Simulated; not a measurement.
The system is SnSe2.

```
Sn Se
1.0
     3.81100    0.00000    0.00000
    -1.90550    3.30042    0.00000
     0.00000    0.00000    6.13600
Sn Se
1 2
Direct
  0.00000 0.00000 0.00000
  0.66667 0.33333 0.75100
  0.33333 0.66667 0.24900
```

- Program: an electronic-structure code
- Task: relaxation of cell and atoms
- Functional: RPBE
- Dispersion: D3(BJ)
- Potentials or basis: built-in PAW
- Cutoff: 420 eV (not typed: the program's choice for these potentials)
- k mesh: 8 × 8 × 5
- Occupations: fermi-dirac, width 0.05 eV
- Spin: no spin polarisation

At the start: volume 25.73 Å³/atom.

Task: Where does the relaxation end?

Result: It ends after 8 steps and the volume is 20.62 Å³/atom (-19.8 %); space group P-3m1 (No. 164, to 0.05 Å).

Step by step:
| step | energy change (eV) | largest force (eV/Å) | volume (Å³) |
| --- | --- | --- | --- |
| 1 | 0.0000 | 0.2318 | 77.18 |
| 2 | -0.2675 | 0.0538 | 68.62 |
| 3 | -0.3531 | 0.2242 | 63.09 |
| 4 | -0.3854 | 0.0344 | 60.47 |
| 5 | -0.3931 | 0.0117 | 62.18 |
| 6 | -0.3944 | 0.0155 | 61.87 |
| 7 | -0.3944 | 0.0002 | 61.86 |
| 8 | -0.3915 | 0.0016 | 61.86 |

Final structure:
```cif
data_structure
_symmetry_space_group_name_H-M 'P 1'
_symmetry_Int_Tables_number 1
_cell_length_a 3.6299
_cell_length_b 3.6299
_cell_length_c 5.4213
_cell_angle_alpha 90.000
_cell_angle_beta 90.000
_cell_angle_gamma 120.000
_cell_volume 61.86
loop_
_atom_site_label
_atom_site_type_symbol
_atom_site_fract_x
_atom_site_fract_y
_atom_site_fract_z
_atom_site_occupancy
Sn1 Sn 0.00000 0.00000 0.00000 1
Se1 Se 0.66667 0.33333 0.70265 1
Se2 Se 0.33333 0.66667 0.29735 1
```

Caveat: the volume moved by over 15 %; the plane-wave basis is chosen anew once the cell has moved, so the energies of steps on either side of that aren't comparable; the volume moved by -20 % from the deposited cell, more than functionals usually miss; the PAW data sets come from PBE, with cores solved anew for the run's functional, which leaves a small shift of forces and pressure.

The RPBE+D3(BJ) cell relaxation behind this (3 atoms in its input) took 29 s on 2 threads of Intel Xeon Platinum 8259CL (Skylake/Cascade Lake). Command: `dft run input.yaml --threads 2 --pin off --max-ram 5120MiB --backend cpu --events-out ev --progress --plain --runs-dir out`. The host was shared with other jobs. The program was a development build.
